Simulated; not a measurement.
input.yaml for Y2InNi2

```yaml
crystal:
  lattice:
    - [1.9273445335, -7.0824911029, 0.0]
    - [1.9273445335, 7.0824911029, 0.0]
    - [0.0, 0.0, 3.71883152]
  atoms:
    - { symbol: "Y", position: [0.3631414, 0.6368586, 0.5] }
    - { symbol: "Y", position: [0.6368586, 0.3631414, 0.5] }
    - { symbol: In, position: [0.0, 0.0, 0.0] }
    - { symbol: Ni, position: [0.79995748, 0.20004252, 0.0] }
    - { symbol: Ni, position: [0.20004252, 0.79995748, 0.0] }
basis:
  ecutwfc: 390
kpoints:
  mp_grid: { grid: [2, 2, 2] }
hamiltonian:
  xc: pbe
scf:
  occupations: { method: gaussian, width: 0.1 }
output:
  forces: true
  stress: true
  eigenvalues: true
```

Command:

```bash
dft run input.yaml --threads 1 --pin off --max-ram 1331MiB --backend cpu --events-out ev --progress --plain --runs-dir out
```

From the log (HF is the Harris–Foulkes energy, dr2 the density residual in eV):

```text
Warning: basis.ecutwfc = 390 eV is below the records' recommended 420 eV, and the density's cutoff is lower with it unless basis.ecutrho_ratio is high enough to keep the records' density cutoff: compare with a run at a higher cutoff
Pseudopotential: Y, paw, valence charge 11, recommended cutoff 420 eV (normal)
Pseudopotential: In, paw, valence charge 13, recommended cutoff 420 eV (normal)
Pseudopotential: Ni, paw, valence charge 18, recommended cutoff 420 eV (normal)
Crystal: 5 atoms, lattice volume = 101.527 Å³
Basis set: ecut = 390 eV, 1775 PW (Γ), exchange–correlation on 96×96×48 points (8 copies of the dense FFT grid, shifted against one another)
Bands: 43, of which v1, the nominal top of the filled ones, is band 36 counted from 1 (35 counted from 0)
Symmetry: 8 space group operations
Space group: Cmmm (ITA 65), of the structure as read, at distance tolerance 4.7e-5 Å
k-points: 6 of 8
Initial density: superposition of atomic densities, corrected by the library's trained network
SCF iter   1: HF=-24977.709033 eV  Δρ=9.06e-3  dr2=4.84e-2
SCF iter   2: HF=-24977.699775 eV  Δρ=4.67e-3  dr2=1.61e-2
SCF iter   3: HF=-24977.695560 eV  Δρ=1.05e-3  dr2=1.20e-3
SCF iter   4: HF=-24977.695419 eV  Δρ=3.77e-4  dr2=1.52e-4
SCF iter   5: HF=-24977.695404 eV  Δρ=8.36e-5  dr2=8.39e-6
SCF iter   6: HF=-24977.695390 eV  Δρ=2.35e-5  dr2=7.25e-7
SCF iter   7: F=-24977.695390 eV  HF=-24977.695390 eV  Δρ=6.23e-6  dr2=7.28e-8
SCF 1 converged in 7 iterations: F = -24977.695390 eV  dr2 = 7.28e-8
SCF converged after 7 iterations
Free energy (F): -24977.695390 eV
E sigma→0 (E₀):  -24977.681286 eV
Entropy (-TS):   -0.028209 eV (-5.642 meV/atom)
Fermi energy:    12.692675 eV
--- Forces (eV/Å), atoms counted from 1 ---
  atom   1  Y      0.00000000     0.45631075     0.00000000
  atom   2  Y     -0.00000000    -0.45631075    -0.00000000
  atom   3  In     0.00000000     0.00000000     0.00000000
  atom   4  Ni    -0.00000000     0.13902095     0.00000000
  atom   5  Ni     0.00000000    -0.13902095    -0.00000000
--- Stress (GPa, compression-positive) ---
       -0.970756       0.000000      -0.000000
        0.000000       4.973636       0.000000
       -0.000000       0.000000       1.376507
  P = ⅓ Tr σ = 1.7931 GPa (17.931 kbar)
```

These settings were drawn at random to show what each does; none of the numbers is a converged property of the crystal.

Of two timed runs behind this (PBE single point; inputs of 5 atoms), the shorter needed 4 s of wall time and the longer 41 s, on one thread (processor not recorded). The program was a development build.
